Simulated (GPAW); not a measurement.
# Nb (Im-3m) in GPAW: a series of runs, part 2 of 2

GPAW 26.7.0.

## 3. Band structure, r2SCAN, spin-orbit coupling, no magnetisation

Input file run.py:

```python
import numpy as np
from ase.dft.bandgap import bandgap
from ase.io import read, write
from ase.units import GPa
from gpaw import GPAW, PW
from gpaw.spinorbit import soc_eigenstates

atoms = read('POSCAR')

calc = GPAW(mode=PW(600),
            xc='MGGA_X_R2SCAN+MGGA_C_R2SCAN',
            kpts={'size': (11, 11, 11), 'gamma': True},
            occupations={'name': 'fermi-dirac', 'width': 0.05},
            nbands=15,
            convergence={'density': 1e-05, 'energy': 1e-05},
            maxiter=150,
            txt='gpaw.txt')
atoms.calc = calc
energy = atoms.get_potential_energy()
forces = atoms.get_forces()
stress = atoms.get_stress()
calc.write('gs.gpw')
write('result.traj', atoms)
print(f'Energy: {energy:.6f} eV')
print('Forces (eV/A):')
print(forces.round(4))
print('Stress (GPa):', (stress / GPa).round(3))
print('Fermi level:', round(calc.get_fermi_level(), 4), 'eV')
print(f'Gap: {bandgap(calc)[0]:.4f} eV, direct: {bandgap(calc, direct=True)[0]:.4f} eV')

path = atoms.cell.bandpath('GHNGPH,PN', npoints=80, eps=1e-4)
bs_calc = calc.fixed_density(kpts=path, symmetry='off', nbands=23,
                             convergence={'bands': 'CBM+6.0', 'eigenstates': 1e-6}, txt='bands.txt')
bs = bs_calc.band_structure()
bs.write('bs.json')
print(f'Gap on the path: {bandgap(bs_calc)[0]:.4f} eV')

soc = soc_eigenstates(bs_calc, theta=90, phi=45, ignore_xc_potential=True)
np.savetxt('soc_bands.dat', soc.eigenvalues(), fmt='%.4f')
mesh = soc_eigenstates('gs.gpw', theta=90, phi=45, ignore_xc_potential=True)
np.savetxt('soc_mesh.dat', mesh.eigenvalues(), fmt='%.4f')
print('Fermi level with spin-orbit coupling:', round(mesh.fermi_level, 4), 'eV')
```

Input file POSCAR:

```
Nb
1.0
   -1.6639500000      1.6639500000      1.6639500000
    1.6639500000     -1.6639500000      1.6639500000
    1.6639500000      1.6639500000     -1.6639500000
Nb
1
Direct
    0.0000000000      0.0000000000      0.0000000000
```

Potentials or basis: GPAW PAW data sets (gpaw-data 1.2.1), pw.

On the command line:

```
> OMP_NUM_THREADS=1 python run.py
```

It converged, with:

```
Free energy             : -21.7730 eV
Pressure                : -3.3 GPa
Band gap along the path : none (metal or under the smearing width)
```

Levels at the corners of the path, in eV from the Fermi level:
| point | band 10 | band 11 | band 12 | band 13 | band 14 | band 15 |
| --- | --- | --- | --- | --- | --- | --- |
| Γ | -6.18 | 0.43 | 0.43 | 0.43 | 0.43 | 0.54 |
| H | -3.71 | -3.71 | -3.71 | 5.66 | 5.66 | 5.66 |
| N | -3.76 | -1.61 | -1.61 | 2.17 | 2.17 | 3.51 |
| Γ | -6.18 | 0.43 | 0.43 | 0.43 | 0.43 | 0.54 |
| P | -1.25 | -1.09 | -1.09 | -1.09 | -1.09 | 4.35 |
| H | -3.71 | -3.71 | -3.71 | 5.66 | 5.66 | 5.66 |
| P | -1.25 | -1.09 | -1.09 | -1.09 | -1.09 | 4.35 |
| N | -3.76 | -1.61 | -1.61 | 2.17 | 2.17 | 3.51 |

Caveat: spin-orbit coupling was added after a scalar SCF, so levels and gaps hold it while energy, forces, pressure and moments don't; this program's spin-orbit splittings come out too wide for heavy elements; the PAW data sets were made with another functional, which shifts forces and pressure a little.

## 4. Band structure, mBEEF, spin-orbit coupling, no magnetisation

run.py: that of step 3 with these lines changed.

```diff
@@ -1,2 +1,4 @@
 import numpy as np
+import spglib
+from ase import Atoms
 from ase.dft.bandgap import bandgap
@@ -7,6 +9,9 @@
 
-atoms = read('POSCAR')
+atoms = read('Nb.cif')
+cell, positions, numbers = spglib.find_primitive(
+    (atoms.cell[:], atoms.get_scaled_positions(), atoms.numbers), symprec=1e-4)
+atoms = Atoms(numbers, cell=cell, scaled_positions=positions, pbc=True)
 
 calc = GPAW(mode=PW(600),
-            xc='MGGA_X_R2SCAN+MGGA_C_R2SCAN',
+            xc='mBEEF',
             kpts={'size': (11, 11, 11), 'gamma': True},
@@ -37,5 +42,5 @@
 
-soc = soc_eigenstates(bs_calc, theta=90, phi=45, ignore_xc_potential=True)
+soc = soc_eigenstates(bs_calc, theta=54.7, phi=45, ignore_xc_potential=True)
 np.savetxt('soc_bands.dat', soc.eigenvalues(), fmt='%.4f')
-mesh = soc_eigenstates('gs.gpw', theta=90, phi=45, ignore_xc_potential=True)
+mesh = soc_eigenstates('gs.gpw', theta=54.7, phi=45, ignore_xc_potential=True)
 np.savetxt('soc_mesh.dat', mesh.eigenvalues(), fmt='%.4f')
```

Input file Nb.cif:

```cif
data_Nb
_cell_length_a 3.32790000
_cell_length_b 3.32790000
_cell_length_c 3.32790000
_cell_angle_alpha 90.00000000
_cell_angle_beta 90.00000000
_cell_angle_gamma 90.00000000
_space_group_name_H-M_alt 'Im-3m'
_space_group_name_Hall '-I 4 2 3'
_space_group_IT_number 229
loop_
_space_group_symop_operation_xyz
'x,y,z'
'-x,-y,-z'
'-y,x,z'
'y,-x,-z'
'-x,-y,z'
'x,y,-z'
'y,-x,z'
'-y,x,-z'
'x,-y,-z'
'-x,y,z'
'-y,-x,-z'
'y,x,z'
'-x,y,-z'
'x,-y,z'
'y,x,-z'
'-y,-x,z'
'z,x,y'
'-z,-x,-y'
'z,-y,x'
'-z,y,-x'
'z,-x,-y'
'-z,x,y'
'z,y,-x'
'-z,-y,x'
'-z,x,-y'
'z,-x,y'
'-z,-y,-x'
'z,y,x'
'-z,-x,y'
'z,x,-y'
'-z,y,x'
'z,-y,-x'
'y,z,x'
'-y,-z,-x'
'x,z,-y'
'-x,-z,y'
'-y,z,-x'
'y,-z,x'
'-x,z,y'
'x,-z,-y'
'-y,-z,x'
'y,z,-x'
'-x,-z,-y'
'x,z,y'
'y,-z,-x'
'-y,z,x'
'x,-z,y'
'-x,z,-y'
'x+1/2,y+1/2,z+1/2'
'-x+1/2,-y+1/2,-z+1/2'
'-y+1/2,x+1/2,z+1/2'
'y+1/2,-x+1/2,-z+1/2'
'-x+1/2,-y+1/2,z+1/2'
'x+1/2,y+1/2,-z+1/2'
'y+1/2,-x+1/2,z+1/2'
'-y+1/2,x+1/2,-z+1/2'
'x+1/2,-y+1/2,-z+1/2'
'-x+1/2,y+1/2,z+1/2'
'-y+1/2,-x+1/2,-z+1/2'
'y+1/2,x+1/2,z+1/2'
'-x+1/2,y+1/2,-z+1/2'
'x+1/2,-y+1/2,z+1/2'
'y+1/2,x+1/2,-z+1/2'
'-y+1/2,-x+1/2,z+1/2'
'z+1/2,x+1/2,y+1/2'
'-z+1/2,-x+1/2,-y+1/2'
'z+1/2,-y+1/2,x+1/2'
'-z+1/2,y+1/2,-x+1/2'
'z+1/2,-x+1/2,-y+1/2'
'-z+1/2,x+1/2,y+1/2'
'z+1/2,y+1/2,-x+1/2'
'-z+1/2,-y+1/2,x+1/2'
'-z+1/2,x+1/2,-y+1/2'
'z+1/2,-x+1/2,y+1/2'
'-z+1/2,-y+1/2,-x+1/2'
'z+1/2,y+1/2,x+1/2'
'-z+1/2,-x+1/2,y+1/2'
'z+1/2,x+1/2,-y+1/2'
'-z+1/2,y+1/2,x+1/2'
'z+1/2,-y+1/2,-x+1/2'
'y+1/2,z+1/2,x+1/2'
'-y+1/2,-z+1/2,-x+1/2'
'x+1/2,z+1/2,-y+1/2'
'-x+1/2,-z+1/2,y+1/2'
'-y+1/2,z+1/2,-x+1/2'
'y+1/2,-z+1/2,x+1/2'
'-x+1/2,z+1/2,y+1/2'
'x+1/2,-z+1/2,-y+1/2'
'-y+1/2,-z+1/2,x+1/2'
'y+1/2,z+1/2,-x+1/2'
'-x+1/2,-z+1/2,-y+1/2'
'x+1/2,z+1/2,y+1/2'
'y+1/2,-z+1/2,-x+1/2'
'-y+1/2,z+1/2,x+1/2'
'x+1/2,-z+1/2,y+1/2'
'-x+1/2,z+1/2,-y+1/2'
loop_
_atom_site_label
_atom_site_type_symbol
_atom_site_symmetry_multiplicity
_atom_site_Wyckoff_symbol
_atom_site_fract_x
_atom_site_fract_y
_atom_site_fract_z
_atom_site_occupancy
Nb1 Nb 2 a 0.0000000000 0.0000000000 0.0000000000 1
```

On the command line:

```
> OMP_NUM_THREADS=1 python run.py
```

It converged, with:

* Free energy: -110.9001 eV
* Pressure: -7.6 GPa
* Band gap along the path: none (metal or under the smearing width)

Levels at the corners of the path, in eV from the Fermi level:
```
point  band 8  band 9  band 10  band 11  band 12  band 13  band 14  band 15  band 16  band 17
    Γ  -29.96   -6.07    -6.07     0.34     0.34     0.34     0.34     0.45     0.45     3.54
    H  -30.92   -3.50    -3.50    -3.50    -3.50     5.61     5.61     5.61     5.61     5.78
    N  -30.15   -3.67    -3.67    -1.63    -1.63     2.25     2.25     3.48     3.48     4.24
    Γ  -29.96   -6.07    -6.07     0.34     0.34     0.34     0.34     0.45     0.45     3.54
    P  -30.67   -1.20    -1.20    -1.05    -1.05    -1.05    -1.05     4.37     4.37     4.37
    H  -30.92   -3.50    -3.50    -3.50    -3.50     5.61     5.61     5.61     5.61     5.78
    P  -30.67   -1.20    -1.20    -1.05    -1.05    -1.05    -1.05     4.37     4.37     4.37
    N  -30.15   -3.67    -3.67    -1.63    -1.63     2.25     2.25     3.48     3.48     4.24
```

Caveat: spin-orbit coupling was added after a scalar SCF, so levels and gaps hold it while energy, forces, pressure and moments don't; this program's spin-orbit splittings come out too wide for heavy elements; the PAW data sets were made with another functional, which shifts forces and pressure a little.

## 5. Equation of state, RPBE

Input file run.py:

```python
from ase import Atoms
from ase.eos import EquationOfState
from ase.io import Trajectory
from ase.units import GPa
from gpaw import GPAW, PW

atoms = Atoms(['Nb'],
              cell=[[-1.66395, 1.66395, 1.66395],
                    [1.66395, -1.66395, 1.66395],
                    [1.66395, 1.66395, -1.66395]],
              scaled_positions=[[0.0, 0.0, 0.0]],
              pbc=True)

traj = Trajectory('eos.traj', 'w')
volumes, energies = [], []
for x in [0.94, 0.96, 0.98, 1.0, 1.02, 1.04, 1.06]:
    a = atoms.copy()
    a.set_cell(atoms.cell * x**(1 / 3), scale_atoms=True)
    calc = GPAW(mode=PW(600),
                xc='RPBE',
                kpts={'size': (11, 11, 11), 'gamma': True},
                occupations={'name': 'fermi-dirac', 'width': 0.05},
                nbands=15,
                convergence={'density': 1e-05, 'energy': 1e-05},
                maxiter=150,
                txt=f'eos-{x:.2f}.txt')
    a.calc = calc
    energies.append(a.get_potential_energy(force_consistent=True))
    volumes.append(a.get_volume())
    p = -a.get_stress()[:3].mean() / GPa
    calc.write(f'eos-{x:.2f}.gpw')
    traj.write(a)
    print(f'{x:.2f} {volumes[-1]:10.4f} A^3 {energies[-1]:14.6f} eV {p:9.3f} GPa', flush=True)

v0, e0, B = EquationOfState(volumes, energies, eos='birchmurnaghan').fit()
print(f'V0 = {v0:.4f} A^3, E0 = {e0:.6f} eV, B0 = {B / GPa:.2f} GPa')
```

Potentials or basis: the program's PAW data sets (release 1.2.1) made for this functional, pw.

On the command line:

```
> OMP_NUM_THREADS=1 python run.py
```

It converged, with:

| Item | Value |
| --- | --- |
| Equilibrium volume | 18.46 Å³/atom |
| Bulk modulus | 166 GPa |
| Pressure derivative of the bulk modulus | 3.5 |

Energy against volume, from the lowest point:
```
volume (Å³/atom)  energy (meV/atom)
          17.322              39.90
          17.691              17.70
          18.060               4.65
          18.428               0.00
          18.797               3.03
          19.165              13.10
          19.534              29.56
```

## 6. Summary

```csv
task,level,potentials or basis,spin,band path,band points,spin axis theta (degrees),spin axis phi (degrees),pressure (GPa)
band structure,PBEsol,"PAW data sets generated in the run's folder for this functional, pw","SOC, no magnetisation","GHNGPH,PN",100,54.7,45,-8.5
band structure,r2SCAN,"GPAW PAW data sets (gpaw-data 1.2.1), pw","SOC, no magnetisation","GHNGPH,PN",80,90,45,-3.3
band structure,mBEEF,"GPAW PAW data sets (gpaw-data 1.2.1), pw","SOC, no magnetisation","GHNGPH,PN",80,54.7,45,-7.6
equation of state,RPBE,"the program's PAW data sets (release 1.2.1) made for this functional, pw",off,-,-,-,-,-
```

Alike in all rows: cell as given; k mesh 11 × 11 × 11; cutoff (eV) 600; smearing fermi-dirac 0.05 eV.

Caveats: spin-orbit coupling was added after a scalar SCF, so levels and gaps hold it while energy, forces, pressure and moments don't (some runs); this program's spin-orbit splittings come out too wide for heavy elements (some runs); the PAW data sets were made with another functional, which shifts forces and pressure a little (some runs).

Absolute energies hang on the potentials; compare differences alone.

## 7. Comparison with measurements

Step 5. Against the measured bulk modulus of Nb, 169 GPa (quoted in “Pressure effects on the electronic structure and superconductivity of (TaNb)0.67(HfZrTi)0.33 high entropy alloy”, 2019, arxiv:1910.08312), the calculated 166 GPa is off by -2.0 %. The fit is for a static lattice scaled at fixed shape and fixed fractional positions.
